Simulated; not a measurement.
Write a Python script for the program through its Python package that makes a relaxation followed by a look at the electronic structure of Al₂O₃, space group R3m. Settings (first run): PBEsol, PAW, the default cutoff (420 eV here), 6×6×6 k-points, fixed occupations.

```
CELL_PARAMETERS angstrom
1.50084 0.86651 5.76671
-1.50084 0.86651 5.76671
0.00000 -1.73302 5.76671
ATOMIC_POSITIONS crystal
Al 0.80706 0.80706 0.80706
Al 0.30674 0.30674 0.30674
O 0.97183 0.97183 0.97183
O 0.41788 0.41788 0.41788
O 0.19349 0.19349 0.19349
```

The script, `pipeline_al2o3.py`:
```python
'''From the given cell of Al2O3 to a relaxed cell, its gap and its density of states.'''

import dft as az
from ase import Atoms
import numpy as np

XC = 'PBEsol'
FILLING = 'fixed'


def count_gap(report):
    # lowest empty less highest filled band, counting bands; zero where they overlap
    return max(report.get('gap_by_band_count_ev') or 0.0, 0.0)


def with_settings(crystal, spacing):
    return (
        crystal.calculation()
        .functional(XC)
        .occupations(FILLING)  # no smearing
        .kpoints(spacing=spacing)  # sampling of the Brillouin zone
    )


def main() -> None:
    atoms = Atoms(
        ['Al', 'Al', 'O', 'O', 'O'],
        scaled_positions=[
            (0.807061, 0.807061, 0.807061),
            (0.30674, 0.30674, 0.30674),
            (0.971827, 0.971827, 0.971827),
            (0.417876, 0.417876, 0.417876),
            (0.193495, 0.193495, 0.193495),
        ],
        cell=[
            (1.500843, 0.866512, 5.766714),
            (-1.500843, 0.866512, 5.766714),
            (0.0, -1.733025, 5.766714),
        ],
        pbc=True,
    )
    cell = az.Crystal.from_ase(atoms)

    relaxed = with_settings(cell, 0.45).relax(cell=True, force_tolerance=0.01, max_steps=40).checkpoint(write='relax.run').run(threads=1)
    cell = np.asarray(relaxed.lattice.cell_ang)
    print('relaxed edges (A):', np.linalg.norm(cell, axis=1).round(4), ' volume:', round(abs(np.linalg.det(cell)), 3), 'A^3')
    for site in relaxed.lattice.sites:
        print(' ', site.symbol, np.round(site.position_frac, 4) + 0.0)

    final = az.Crystal.from_checkpoint('relax.run')
    outcome = with_settings(final, 0.34).stress().band_table().density_of_states(energy_step=0.05).run(threads=1)
    r = outcome.report
    dos = outcome.density_of_states()
    print(f'pressure at the relaxed cell {np.trace(r["stress_gpa"]) / 3:.3f} GPa, gap by band count {count_gap(r):.3f} eV')
    if count_gap(r) == 0:
        print('states/eV at the Fermi level:', round(float(np.interp(dos.fermi_ev, dos.energies_ev, dos.spin_summed_g_bin_mean_per_ev)), 3))


if __name__ == '__main__':
    main()
```

```console
$ python pipeline_al2o3.py
DeckWarning: basis.ecutwfc = 420 eV, auto-derived from the records' recommended cutoffs: set by Al (normal level)
relaxed edges (A): [6.0311 6.0311 6.0311]  volume: 45.477 A^3
  Al [0.8071 0.8071 0.8071]
  Al [0.3067 0.3067 0.3067]
  O [0.9718 0.9718 0.9718]
  O [0.4179 0.4179 0.4179]
  O [0.1935 0.1935 0.1935]
DeckWarning: crystal.checkpoint: the structure is that of relax.run, a `relax` run, at its step 6: its result, under pbesol at a charge of 0 e; 5 atoms read, 0 with a starting moment [...]
pressure at the relaxed cell 0.012 GPa, gap by band count 4.071 eV
```
(Warnings from the package without file and line, shortened.)

Semilocal gaps usually lie well under measured ones. The crystal has a gap of about 4.07 eV on the mesh; bins of finite width blur the band edges. The structure comes from a database of computed cells and needn't be a stable or known phase. Gaps and levels are Kohn-Sham values on a finite set of k-points. Where the second run takes another functional or mesh than the relaxation, its pressure isn't zero; pressure is positive in compression. The density of states is complete only as far up as bands were computed. Finished in 19 s on 1 thread of Arm Neoverse V2, on a shared host, peak memory 0.42 GiB.

(Lines on the test bed's own set-up are left out of the output.)
